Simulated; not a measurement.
# LiNbZnO4: a single-point run

Wanted: field gradients for LiNbZnO4.

Program: an electronic-structure code. Level of theory: DFT, PBE, plane-wave PAW, default files, scalar-relativistic. These are calculated values, not measurements.

## Step 1: The starting structure

The structure is tetragonal, space group P4_322 (No. 95). The conventional cell has a = 6.080 Å, b = 6.080 Å, c = 8.399 Å, α = 90.00°, β = 90.00°, γ = 90.00°. Li (site symmetry 2) has 6 O at 2.04 to 2.25 Å as nearest neighbours. Nb (site symmetry 2) has 6 O at 1.87 to 2.14 Å as nearest neighbours. Zn (site symmetry 2) is surrounded by 4 O at 1.98 Å. O (site symmetry 1) is surrounded by 1 Nb at 1.87 Å and 1 Zn at 1.98 Å and 2 Li at 2.04 to 2.16 Å. O (site symmetry 1) has 1 Zn at 1.98 Å and 2 Nb at 1.98 to 2.14 Å and 1 Li at 2.25 Å as nearest neighbours.

As a file:

```cif
data_structure
_symmetry_space_group_name_H-M 'P4_322'
_symmetry_Int_Tables_number 95
_cell_length_a 6.0804
_cell_length_b 6.0804
_cell_length_c 8.3988
_cell_angle_alpha 90.000
_cell_angle_beta 90.000
_cell_angle_gamma 90.000
_cell_volume 310.51
loop_
_atom_site_label
_atom_site_type_symbol
_atom_site_symmetry_multiplicity
_atom_site_Wyckoff_symbol
_atom_site_fract_x
_atom_site_fract_y
_atom_site_fract_z
_atom_site_occupancy
Li1 Li 4 a 0.22540 0.00000 0.25000 1
Nb1 Nb 4 b 0.50000 0.21560 0.00000 1
Zn1 Zn 4 c 0.26190 0.26190 0.62500 1
O1 O 8 d 0.26370 0.01860 0.99510 1
O2 O 8 d 0.26790 0.47940 0.01720 1
```

## Step 2: The run

File input.yaml:

```yaml
crystal:
  lattice:
    - [6.0804, 0.0, 0.0]
    - [0.0, 6.0804, 0.0]
    - [0.0, 0.0, 8.3988]
  atoms:
    - { symbol: Li, position: [0.2254, 0.0, 0.25] }
    - { symbol: Li, position: [0.0, 0.2254, 0.0] }
    - { symbol: Li, position: [0.7746, 0.0, 0.75] }
    - { symbol: Li, position: [0.0, 0.7746, 0.5] }
    - { symbol: Nb, position: [0.5, 0.2156, 0.0] }
    - { symbol: Nb, position: [0.7844, 0.5, 0.75] }
    - { symbol: Nb, position: [0.5, 0.7844, 0.5] }
    - { symbol: Nb, position: [0.2156, 0.5, 0.25] }
    - { symbol: Zn, position: [0.2619, 0.2619, 0.625] }
    - { symbol: Zn, position: [0.7381, 0.2619, 0.375] }
    - { symbol: Zn, position: [0.7381, 0.7381, 0.125] }
    - { symbol: Zn, position: [0.2619, 0.7381, 0.875] }
    - { symbol: O, position: [0.2637, 0.0186, 0.9951] }
    - { symbol: O, position: [0.9814, 0.2637, 0.7451] }
    - { symbol: O, position: [0.7363, 0.9814, 0.4951] }
    - { symbol: O, position: [0.0186, 0.7363, 0.2451] }
    - { symbol: O, position: [0.2637, 0.9814, 0.5049] }
    - { symbol: O, position: [0.9814, 0.7363, 0.7549] }
    - { symbol: O, position: [0.7363, 0.0186, 0.0049] }
    - { symbol: O, position: [0.0186, 0.2637, 0.2549] }
    - { symbol: O, position: [0.2679, 0.4794, 0.0172] }
    - { symbol: O, position: [0.5206, 0.2679, 0.7672] }
    - { symbol: O, position: [0.7321, 0.5206, 0.5172] }
    - { symbol: O, position: [0.4794, 0.7321, 0.2672] }
    - { symbol: O, position: [0.2679, 0.5206, 0.4828] }
    - { symbol: O, position: [0.5206, 0.7321, 0.7328] }
    - { symbol: O, position: [0.7321, 0.4794, 0.9828] }
    - { symbol: O, position: [0.4794, 0.2679, 0.2328] }
kpoints:
  mp_grid: { grid: [4, 4, 3] }
scf:
  occupations: { method: fixed }
  max_iter: 75
hamiltonian:
  xc: pbe
  pseudopotentials: { kind: paw }
output:
  forces: true
  stress: true
  populations: true
  efg:
    quadrupole_moments_barn: { Li: -0.0401, Nb: -0.32, Zn: 0.122, O: -0.02558 }
    contact_densities: true
```

Command:

```bash
$ dft run input.yaml --threads 1 --pin off --max-ram 3072MiB --backend cpu --events-out ev --progress --plain --runs-dir out
```

What happens when this is run?

The program finished normally, with warnings (gradients without spin orbit). That alone doesn't make the input a sound one.

Fixed occupations are right only where a gap separates filled from empty bands at every k-point. This system has one (3.00 eV on the mesh), so they are sound here.

The occupations need no remedy; a run with other occupations serves as a check.

Of two timed runs behind this (inputs of 28 atoms), the shorter needed 40 s of wall time and the longer 53 s, on one thread of Intel Xeon 6975P-C (Granite Rapids). The hosts were shared with other jobs. The program was a development build.
